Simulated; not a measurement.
SrCu₂O₃: frozen-core PAW against all-electron methods

```yaml
crystal:
  lattice:
    - [1.96565, -5.78145, 0.00000]
    - [1.96565, 5.78145, 0.00000]
    - [0.00000, 0.00000, 3.49260]
  atoms:
    - { symbol: Sr, position: [0.00000, 0.00000, 0.50000] }
    - { symbol: Cu, position: [0.66580, 0.33420, 0.00000] }
    - { symbol: Cu, position: [0.33420, 0.66580, 0.00000] }
    - { symbol: O, position: [0.50000, 0.50000, 0.00000] }
    - { symbol: O, position: [0.83010, 0.16990, 0.00000] }
    - { symbol: O, position: [0.16990, 0.83010, 0.00000] }
```

Atom numbers follow the list: Sr1, Cu2, Cu3, O4, O5, O6.

Conventional cell: a = 3.931 Å, b = 11.563 Å, c = 3.493 Å, α = 90.00°, β = 90.00°, γ = 90.00°. Sr (atom 1) is surrounded by 8 O at 2.63 Å. Cu (atom 2) is surrounded by 4 O at 1.90 to 1.97 Å. O (atom 4) is surrounded by 2 Cu at 1.92 Å. O (atom 5) is surrounded by 3 Cu at 1.90 to 1.97 Å.

The cell is COD entry 4124613, as deposited and not checked against the literature; nothing was relaxed.

All numbers are computed: DFT, PBE, PAW with the program's default frozen-core files, scalar-relativistic; DFT, PBE, all-electron LAPW, scalar-relativistic.

For PAW: a Γ-centred 8×8×8 k mesh, Fermi–Dirac smearing of 0.05 eV, cutoff 420 eV, no spin polarisation. LAPW targets a basis error of 0.5 meV/atom. The runs share mesh, smearing and spin set-up. Plane-wave (PAW) pressures include the program's estimate of the Pulay term.

Stress and pressure are positive in compression.

Levels count from the Fermi level.

PAW results:

```
                      quantity     PAW
                pressure (GPa)    3.04
               stress xx (GPa)    4.05
               stress yy (GPa)    2.33
               stress zz (GPa)    2.75
        force on Cu2, y (eV/Å)   0.144
         force on O5, y (eV/Å)   0.014
highest filled level at Z (eV)  -0.750
  lowest empty level at Z (eV)   4.223
highest filled level at Γ (eV)  -0.933
  lowest empty level at Γ (eV)   1.828
highest filled level at Y (eV)  -0.996
  lowest empty level at Y (eV)   2.369
```

Problem. What does all-electron LAPW give for the same quantities?

Solution. 
```
                      quantity    LAPW
                pressure (GPa)    3.04
               stress xx (GPa)    4.06
               stress yy (GPa)    2.31
               stress zz (GPa)    2.74
        force on Cu2, y (eV/Å)   0.140
         force on O5, y (eV/Å)   0.016
highest filled level at Z (eV)  -0.748
  lowest empty level at Z (eV)   4.211
highest filled level at Γ (eV)  -0.947
  lowest empty level at Γ (eV)   1.814
highest filled level at Y (eV)  -1.010
  lowest empty level at Y (eV)   2.354
```

Timing: of two timed runs behind this (inputs of 6 atoms), the shorter took 33 s of wall time and the longer 2.1 min, on 2 threads (processor not recorded). The program was a development build.
